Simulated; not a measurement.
## LaBr: parities and Z2 indices (computed with an electronic-structure code)

Space group R-3m (No. 166), 4 atoms in the cell of the first input below: a = 10.899 Å, b = 10.899 Å, c = 10.899 Å, α = 21.85°, β = 21.85°, γ = 21.85°.

The structure comes from the Materials Project database of computed cells (whether it is a measured phase wasn't checked), taken without relaxation; such computed volumes mostly lie a few per cent over measured ones, and more in layered crystals (pressure 0.0 GPa with this functional, without spin–orbit coupling). Functional: PBE.

Input:

```yaml
crystal:
  lattice:
    - [2.0660447576, 1.192831497, 10.6345587585]
    - [-2.0660447576, 1.192831497, 10.6345587585]
    - [0.0, -2.3856629939, 10.6345587585]
  atoms:
    - { symbol: Br, position: [0.607426, 0.607426, 0.607426] }
    - { symbol: Br, position: [0.392574, 0.392574, 0.392574] }
    - { symbol: La, position: [0.880107, 0.880107, 0.880107] }
    - { symbol: La, position: [0.119893, 0.119893, 0.119893] }
basis:
  ecutwfc: 420
  ecutrho_ratio: 4
kpoints:
  mp_grid: { grid: [6, 6, 6] }
hamiltonian:
  xc: pbe
scf:
  occupations: { method: gaussian, width: 0.05 }
output:
  forces: true
  stress: true
  eigenvalues: true
  populations: true
  hubbard: { sites: [{ species: La, l: f }] }
  topological_invariants: true
magnetization:
  noncollinear: true
  spin_orbit: true
```

```bash
dft run input.yaml --threads 8 --pin off --max-ram 15360MiB --backend cpu --events-out ev --progress --plain --runs-dir out
```

Time: 3.1 min on 8 threads of Arm Neoverse V1 (shared host), peak memory 3.9 GiB.

Without spin–orbit coupling the gap on a 10×10×10 mesh is 0.00 eV (the bands touch or overlap there). With it, in a separate run (self-consistent on 8×8×8, bands on 12×12×12), the bands overlap in energy by 0.09 eV (an overlap on a mesh is a lower bound, as the extrema may lie between its points). The indices are those of the lowest 36 bands, and their direct separation from the next band is open.

Odd-parity bands among them at the eight time-reversal-invariant momenta (inversion centre at 0.000 0.000 0.000):

| k | odd bands |
| --- | --- |
| 0.0 0.0 0.0 | 18 |
| 0.0 0.0 0.5 | 18 |
| 0.0 0.5 0.0 | 18 |
| 0.0 0.5 0.5 | 18 |
| 0.5 0.0 0.0 | 18 |
| 0.5 0.0 0.5 | 18 |
| 0.5 0.5 0.0 | 18 |
| 0.5 0.5 0.5 | 18 |

Question: What are the Z2 indices by the rule of Fu and Kane?

Answer: Each Kramers pair counts once, so δ = (−1)^(odd bands / 2): −, −, −, −, −, −, −, −. The product of all eight gives ν0, the products over the planes k_i = 1/2 the weak indices: (0;000). The Wilson-loop planes give (0;000).

Question: The cell is scaled in volume by 1.05 with the atoms carried along. Do the indices change?

Answer: No.

```csv
volume ratio,pressure with spin–orbit coupling (GPa),smallest direct separation sampled (eV),at k,separation,Z2
1.00,-0.1,0.018,0.01 0.48 0.95,open,(0;000)
1.05,-1.2,0.028,0.01 0.46 0.91,open,(0;000)
```

Caveats: Z2 indices don't see topology that rests on crystal symmetry, and an even number of inversions cancels; an overlap this small can be the functional's gap error, so the crystal may be a narrow-gap semiconductor; atoms feel forces of up to 0.20 eV/Å at volume ratio 1.05; bands overlap in energy, so the bands counted are not the filled states; the k-mesh was not tested; the smallest direct separation, 0.018 eV, lies at k = (0.01, 0.48, 0.95), away from the time-reversal-invariant momenta; it has to stay open for the indices to be defined, but with an inversion centre they change only where bands swap parity at a time-reversal-invariant momentum.
